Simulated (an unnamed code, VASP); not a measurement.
## VH2: VASP beside the unnamed code

The input INCAR:

```
SYSTEM = VH2
  PREC = Accurate
  ENCUT = 520
  EDIFF = 1E-7
  ISMEAR = -1
  SIGMA = 0.05
  LREAL = .FALSE.
  LASPH = .TRUE.
  NELM = 100
  ALGO = Normal
  ISIF = 2
  LWAVE = .FALSE.
  LCHARG = .TRUE.
  ISPIN = 2
  MAGMOM = 2 0 0
  LORBIT = 11
  LMAXMIX = 4
  GGA = PE
  LELF = .TRUE.
  LVHAR = .TRUE.
  NBANDS = 18
```

KPOINTS

```
Automatic mesh
0
G
  11 11 11
  0 0 0
```

The input POSCAR:

```
VH2
1.0
    0.0000000000      2.1355000000      2.1355000000
    2.1355000000      0.0000000000      2.1355000000
    2.1355000000      2.1355000000      0.0000000000
V H
1 2
Direct
   -0.0090260000     -0.0131640000      0.0204870000
    0.7468070000      0.7383480000      0.7505970000
    0.2331700000      0.2625400000      0.2554210000
```

The input input.yaml:

```yaml
crystal:
  lattice:
    - [0.0, 2.1355, 2.1355]
    - [2.1355, 0.0, 2.1355]
    - [2.1355, 2.1355, 0.0]
  atoms:
    - { symbol: V, position: [-0.009026, -0.013164, 0.020487], spin: 2.0 }
    - { symbol: H, position: [0.746807, 0.738348, 0.750597] }
    - { symbol: H, position: [0.23317, 0.26254, 0.255421] }
hamiltonian:
  xc: pbe
  pseudopotentials: { kind: paw }
magnetization:
  spin_polarized: true
kpoints:
  mp_grid: { grid: [11, 11, 11] }
scf:
  occupations: { method: fermi_dirac, width: 0.05 }
output:
  forces: true
  stress: true
  eigenvalues: true
```

Change from the starting cell: atoms moved at random, drawn with an rms of 0.05 Å.

Alike in both runs: task single point; functional PBE; k mesh 11 × 11 × 11; occupations fermi-dirac, width 0.05 eV; collinear spin, ferromagnetic start.

```csv
,VASP,unnamed code
version,VASP 6.6.1,unnamed code
potentials or method,"VASP PAW PBE potentials, release 64 (V_sv, H)",unnamed-code PAW
plane-wave cutoff (eV),520,420
valence electrons in the cell,15,15
```

```tsv
	VASP	unnamed code	unnamed code less VASP
gap on the k mesh at the Fermi level (eV)	none	none	-
pressure (GPa)	-6.6	-6.6	-0.06
largest component of the traceless stress (GPa)	2.09	2.06	-0.031
rms of the force components (eV/Å)	0.214	0.212	-0.0022
net moment per atom (μB)	0.00	0.00	0.000
```

Atom by atom the forces differ by 0.002 eV/Å (rms over components). A gap of «none» marks a metal or a gap that the smearing closes. With one functional, cell and mesh, what is left measures potentials, basis and numerics.

Caveats: the pressure holds a Pulay correction of +0.3 GPa for the finite cutoff (unnamed code); the starting moments weren't kept (unnamed code).

Run times:

- unnamed code: 22 s of wall time on 2 threads of an Arm Neoverse V2, started by `dft run input.yaml --threads 2 --pin off --max-ram 5120MiB --backend cpu --events-out ev --progress --plain --runs-dir out`.

Each time is that of a single run on a host shared with other jobs, which can slow it. A time includes anything else that the run computed. The unnamed code was a development build.
